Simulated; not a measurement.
# Does this entry for V3H4NO8 lie near equilibrium?

The cell is a measured structure from the Crystallography Open Database (COD).

```
CELL_PARAMETERS angstrom
4.99300 0.00000 0.00000
0.00000 8.41800 0.00000
-0.87729 0.00000 7.80888
ATOMIC_POSITIONS crystal
V 0.41620 0.25000 0.57407
V 0.58380 0.75000 0.42593
V 0.93701 0.05451 0.68499
V 0.06299 0.55451 0.31501
V 0.06299 0.94549 0.31501
V 0.93701 0.44549 0.68499
H 0.33100 0.25000 0.95470
H 0.66900 0.75000 0.04530
H 0.54720 0.16600 0.09240
H 0.45280 0.66600 0.90760
H 0.45280 0.83400 0.90760
H 0.54720 0.33400 0.09240
H 0.32470 0.25000 0.13920
H 0.67530 0.75000 0.86080
N 0.44410 0.25000 0.06330
N 0.55590 0.75000 0.93670
O 0.61920 0.25000 0.43080
O 0.38080 0.75000 0.56920
O 0.18590 0.08660 0.50520
O 0.81410 0.58660 0.49480
O 0.81410 0.91340 0.49480
O 0.18590 0.41340 0.50520
O 0.61430 0.09870 0.73290
O 0.38570 0.59870 0.26710
O 0.38570 0.90130 0.26710
O 0.61430 0.40130 0.73290
O 0.09090 0.25000 0.75660
O 0.90910 0.75000 0.24340
O 0.06240 0.93310 0.82950
O 0.93760 0.43310 0.17050
O 0.93760 0.06690 0.17050
O 0.06240 0.56690 0.82950
```

Atoms are numbered from 1 in the order listed; like atoms form one site, named after its first atom.

Method: Kohn–Sham DFT, PBE, plane waves and PAW, scalar-relativistic, 420 eV cutoff, Γ-centred 5×3×3 k-points, Fermi–Dirac smearing 0.02 eV.

(1) Do the atoms and the cell lie near the calculated equilibrium?

Answers

(1) No. The largest force is 9.1 eV/Å, on atom 13 (H: 1 N at 0.89 Å), and the pressure is 11.4 GPa. Bonds to hydrogen as short as 0.89 Å are the usual result of locating hydrogen with X-rays, and they can account for much of this: hydrogen has to be relaxed before the gradients can be taken for those of the compound.

Timing: the run behind this (32 atoms in its input) took 86 s of wall time on one thread of Arm Neoverse V2. Launch command: `dft run input.yaml --threads 1 --pin off --max-ram 3072MiB --backend cpu --events-out ev --progress --plain --runs-dir out`. The host was shared, and the program was a development build.
